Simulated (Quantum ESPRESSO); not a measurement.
V:

```
CELL_PARAMETERS angstrom
2.60429 0.00000 0.00000
-1.30215 2.25538 0.00000
0.00000 0.00000 4.72334
ATOMIC_POSITIONS crystal
V 0.33333 0.66667 0.25000
V 0.66667 0.33333 0.75000
```

This isn't the form of V at room conditions, which is bcc.

Base run:

* Program: Quantum ESPRESSO 7.5
* Functional: PBEsol
* Potentials or basis: GBRV 1.5 PBEsol
* Cutoff: 612 eV
* Density cutoff: 4898 eV
* k mesh: 12 × 12 × 6
* Occupations: fermi-dirac, width 0.05 eV
* Spin: collinear spin, antiferromagnetic start
* Starting moments: [2.0, -2.0] μB
* Hubbard terms: V d U = 5 eV

Its results: band gap on the k mesh none (metal or under the smearing width); pressure 44.6 GPa; net moment 0.00 μB per cell; site moments V +2.96, -2.96 μB.

Q: The run is repeated on the same cell with these changes: hubbard terms from V d U = 5 eV to V d U = 2 eV. What comes out?

A: Band gap on the k mesh none (metal or under the smearing width); pressure -0.1 GPa; net moment 0.00 μB per cell; site moments V +0.91, -0.91 μB.

Caveats: the U is typed as a test and isn't derived for this compound; the pressure on the cell as given is tens of GPa (some runs).

Run times: of two timed runs behind this (PBEsol+U single point; inputs of 2 atoms), the shorter took 23 s of wall time and the longer 34 s, on 2 MPI ranks of Intel Xeon 6975P-C (Granite Rapids). Launch command: `OMP_NUM_THREADS=1 mpirun -n 2 pw.x -nk 2 -in pw.in > pw.out`. The hosts were shared, so the times are rough.
